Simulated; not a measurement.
Crystal: SrMn2As2.

```
CELL_PARAMETERS angstrom
4.07631 0.00000 0.00000
-2.03815 3.53019 0.00000
0.00000 0.00000 7.35147
ATOMIC_POSITIONS crystal
Sr 0.00000 0.00000 0.00000
As 0.33333 0.66667 0.28204
As 0.66667 0.33333 0.71796
Mn 0.33333 0.66667 0.61232
Mn 0.66667 0.33333 0.38768
```

The cell is a database's computed one.

Alike in all runs: program unnamed; functional PBEsol; potentials or basis built-in PAW; cutoff 420 eV (not typed: the program's choice for these potentials); k mesh 8 × 8 × 4; occupations fermi-dirac, width 0.05 eV.

The same cell was started in several ways:

```tsv
start	free energy over the lowest (meV/atom)	net moment (μB)	site or absolute moments (μB)	gap
collinear spin, random start of up to 2.28 μB	0.0	0.00	Sr +0.00; As +0.01, -0.01; Mn +3.28, -3.28	none (metal or under the smearing width)
collinear spin, ferromagnetic start of up to 4 μB	103.2	5.61	Sr +0.00; As -0.09; Mn +2.67	none (metal or under the smearing width)
no spin polarisation	313.9	-	-	none (metal or under the smearing width)
collinear spin, ferromagnetic start of up to 5.5 μB	103.2	5.61	Sr +0.00; As -0.09; Mn +2.67	none (metal or under the smearing width)
collinear spin, antiferromagnetic start of up to 4 μB	0.0	0.00	Sr +0.00; As +0.01, -0.01; Mn +3.28, -3.28	none (metal or under the smearing width)
collinear spin, ferrimagnetic start of up to 4 μB	0.0	0.00	Sr +0.00; As +0.01, -0.01; Mn +3.28, -3.28	none (metal or under the smearing width)
```

The spin-polarised runs without a constraint all converged, yet they end up to 103 meV/atom apart: a converged run can sit in a state that isn't the lowest. Allowing spin polarisation gains 314 meV/atom. A still lower state may exist.

Caveats: the magnetic or orbital state may not be the lowest (some runs); the starting moments weren't kept (some runs); forces of over 1 eV/Å show positions far from the minimum, so gaps and moduli don't describe the material at rest (some runs).

Cost: 6 timed runs behind this (PBEsol single point; inputs of 5 atoms) took 8.8 to 68 s of wall time each (median 32 s), on one thread of Intel Xeon at 2.3 GHz. Launch command: `dft run input.yaml --threads 1 --pin off --max-ram 3584MiB --backend cpu --events-out ev --progress --plain --runs-dir out`. The hosts were shared with other jobs. The program was a development build.
